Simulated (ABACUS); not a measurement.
The system is SrFeO3.

```
Sr Fe O
1.0
     3.82881    0.00000    0.00000
     0.00000    3.82881    0.00000
     0.00000    0.00000    3.82881
Sr Fe O
1 1 3
Direct
  0.00000 0.00000 0.00000
  0.50000 0.50000 0.50000
  0.50000 0.50000 0.00000
  0.50000 0.00000 0.50000
  0.00000 0.50000 0.50000
```

The cell is a database's computed one.

| Item | Value |
| --- | --- |
| Program | ABACUS 3.10.1 |
| Task | single point |
| Functional | PBE |
| Potentials or basis | PseudoDojo NC SR 0.4.1 PBE standard |
| Cutoff | 1225 eV |
| Density cutoff | 4898 eV |
| Basis | plane waves |
| k mesh | 7 × 7 × 7 |
| Occupations | fermi-dirac, width 0.05 eV |
| Spin | collinear spin, ferromagnetic start |
| Starting moments | [0.0, 3.0, 0.0, 0.0, 0.0] μB |

On this cell: pressure 3.2 GPa; largest force zero by symmetry; net moment 3.80 μB per cell; band gap on the k mesh none (metal or under the smearing width).

The same run follows on a disturbed copy (atoms moved at random, drawn with an rms of 0.05 Å):

```xyz
5
Lattice="3.8288 0.0000 0.0000 0.0000 3.8288 0.0000 0.0000 0.0000 3.8288" Properties=species:S:1:pos:R:3 pbc="T T T"
Sr    0.0621   -0.0246   -0.0263
Fe    1.9273    1.8947    1.9154
O     1.9525    1.9344   -0.0579
O     1.9782    0.0006    1.8794
O     0.0791    1.9370    1.9346
```

Problem. What does the disturbed cell give?

Solution. The energy (extrapolated to zero smearing) moves by +9.1 meV/atom; pressure 4.0 GPa; largest force 0.710 eV/Å; net moment 3.79 μB per cell; band gap on the k mesh none (metal or under the smearing width).

Forces on the atoms (eV/Å):
```
Sr  -0.116  0.092  0.062
Fe   0.460  0.157 -0.308
O    0.145 -0.156  0.677
O    0.021  0.077 -0.088
O   -0.510 -0.170 -0.343
```

Stress tensor (GPa, compression positive):
```
 4.31 -0.01  0.14
-0.01  3.55  0.05
 0.14  0.05  4.16
```

Caveats: a cell with one magnetic atom can't hold antiferromagnetic order, which such compounds often take; semilocal functionals often make such compounds metallic where correlation or magnetic order opens a gap, which also shifts bond lengths.

Timing: of two timed runs behind this (PBE single point; inputs of 5 atoms), the shorter took 33 s of wall time and the longer 4 min, on 4 MPI ranks of Intel Xeon Platinum 8488C (Sapphire Rapids). Launch command: `OMP_NUM_THREADS=1 mpirun -np 4 abacus > log`. The hosts were shared with other jobs, which can slow a run.
